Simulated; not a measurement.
CaS (Oldhamite) under changes of volume

One of the cells (22.979 Å³/atom); the others are scaled copies at fixed shape and fractional positions:

```
Ca S
1.0
     0.00000    2.84300    2.84300
     2.84300    0.00000    2.84300
     2.84300    2.84300    0.00000
Ca S
1 1
Cartesian
  0.0000 0.0000 0.0000
  2.8430 2.8430 2.8430
```

* Program: an electronic-structure code
* Functional: PBE
* Potentials or basis: built-in PAW
* Cutoff: 420 eV (not typed: the program's choice for these potentials)
* k mesh: 8 × 8 × 8
* Occupations: fermi-dirac, width 0.05 eV
* Spin: no spin polarisation

```tsv
volume (Å³/atom)	energy over the lowest point (meV/atom)	pressure (GPa)	gap on the mesh (eV)
21.600	24.71	5.0	2.20
22.060	?	?	?
22.519	4.68	2.1	2.30
22.979	0.61	0.8	2.35
23.439	0.00	-0.4	2.40
23.898	2.52	-1.4	2.44
24.358	7.86	-2.3	2.47
```

Problem. What does the run at 22.060 Å³/atom give?

Solution. Energy over the lowest point 12.58 meV/atom; pressure 3.5 GPa; gap on the mesh 2.25 eV.

Worked out: A Birch-Murnaghan fit of order 3 (a polynomial in V^(-2/3)) to the other rows has its minimum at 23.29 Å³/atom with B0 = V·E''(V) = 57 GPa and B' = 4.1. It gives 12.56 meV/atom at 22.060 Å³/atom, against the run's 12.58, and -dE/dV = 3.5 GPa, against 3.5. A parabola through the other rows of the gap, of slope 2.55 eV per unit of ln V there, gives 2.25 eV, against the run's 2.25.

Energies are extrapolated to zero smearing.

A mesh can miss the band edges.

Run times: 7 timed runs behind this (PBE single point; inputs of 2 atoms) took 0.62 to 0.81 s of wall time each (median 0.65 s), on 2 threads of Arm Neoverse V1. Launch command: `dft run input.yaml --threads 2 --pin off --max-ram 5120MiB --backend cpu --events-out ev --progress --plain --runs-dir out`. The hosts were shared, so the times are rough. The program was a development build.
